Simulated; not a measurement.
## How settings move the G0W0 gap of NaI (Fm-3m)

NaI (Fm-3m) from a database of computed structures, relaxed with r2SCAN; one-shot G0W0 without spin-orbit coupling. The values are computed, spin-unpolarised, and not measurements.

```cif
data_structure
_symmetry_space_group_name_H-M 'P 1'
_symmetry_Int_Tables_number 1
_cell_length_a 4.5675
_cell_length_b 4.5675
_cell_length_c 4.5675
_cell_angle_alpha 60.000
_cell_angle_beta 60.000
_cell_angle_gamma 60.000
_cell_volume 67.38
loop_
_atom_site_label
_atom_site_type_symbol
_atom_site_fract_x
_atom_site_fract_y
_atom_site_fract_z
_atom_site_occupancy
Na1 Na 0.00000 0.00000 0.00000 1
I1 I 0.50000 0.50000 0.50000 1
```

Gaps are read over the mesh points alone. G0W0 values are finite-basis, finite-mesh values.
```tsv
start	potentials	frequency model	mesh	empty bands	screening cutoff (eV)	Kohn-Sham gap (eV)	G0W0 gap (eV)
PBE	PAW	contour deformation	6×6×6	201	120	3.66	5.61
PBE	PAW	contour deformation	6×6×6	499	220	3.66	5.68
PBE	PAW	contour deformation	6×6×6	917	300	3.66	5.70
HSE06	PAW	contour deformation	6×6×6	499	220	4.69	6.19
r2SCAN	PAW	contour deformation	6×6×6	499	220	4.45	6.10
PBE0	PAW	contour deformation	6×6×6	499	220	5.36	6.40
PBE	PAW	Godby-Needs pole	6×6×6	499	220	3.66	5.69
PBE	PAW	contour deformation	8×8×8	109	80	3.66	5.51
PBE	norm-conserving	contour deformation	6×6×6	499	220	3.66	5.59
```

G0W0 moves the gap on the mesh from 3.66 eV (PBE) to 5.70 eV (direct at Γ). Renormalisation factors Z lie between 0.78 and 0.84.

Raising bands and cutoff together moves the gap by +0.07 eV (120 to 220 eV), then +0.02 eV (220 to 300 eV); the last step is small, which bounds nothing strictly. Starting from HSE06 (4.69 eV against PBE's 3.66 eV) gives 6.19 eV, +0.51 eV from G0W0@PBE at the same screening cutoff. Starting from r2SCAN (4.45 eV against PBE's 3.66 eV) gives 6.10 eV, +0.42 eV from G0W0@PBE at the same screening cutoff. Starting from PBE0 (5.36 eV against PBE's 3.66 eV) gives 6.40 eV, +0.72 eV from G0W0@PBE at the same screening cutoff. The Godby-Needs plasmon pole differs from contour deformation by +0.01 eV. Norm-conserving potentials (wave cutoff 1197 eV against 420 eV) shift the quasiparticle gap by -0.09 eV and the PBE gap by 0.00 eV. r2SCAN runs take a wave cutoff of 500 eV.

Timing: 9 timed runs behind this (inputs of 2 atoms) took 43 s to 3.8 min of wall time each (median 99 s), on one NVIDIA H100 GPU, with 2 threads of AMD EPYC 7R13 (Zen 3). The hosts were shared, and the program was a development build.
